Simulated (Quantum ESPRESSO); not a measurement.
Crystal: AgI.

```
I Ag
1.0
     0.00000    3.08450    3.08450
     3.08450    0.00000    3.08450
     3.08450    3.08450    0.00000
I Ag
1 1
Direct
  0.50000 0.50000 0.50000
  0.00000 0.00000 0.00000
```

Measurements of this composition are mostly on another form, of space group No. 229.

Base run:

- Program: Quantum ESPRESSO 7.5
- Functional: WC
- Potentials or basis: GBRV 1.5 PBE
- Cutoff: 762 eV
- Density cutoff: 6095 eV
- k mesh: 6 × 6 × 6, shifted
- Occupations: fermi-dirac, width 0.05 eV
- Spin: no spin polarisation

Its results: pressure -3.5 GPa; electronic dielectric tensor (diagonal) 7.72.

Problem. The run is repeated on the same cell with these changes: functional from WC to AM05. What comes out?

Solution. Pressure -2.7 GPa; electronic dielectric tensor (diagonal) 7.60.

Caveats: the potentials were made for another functional, which shifts forces and pressure; the cell is more than 3 GPa from zero pressure, which shifts response properties (some runs).

Two timed runs behind this (inputs of 2 atoms) took 3.4 min of wall time each, on one thread of Intel Xeon 6975P-C (Granite Rapids). The hosts were shared, so the times are rough.
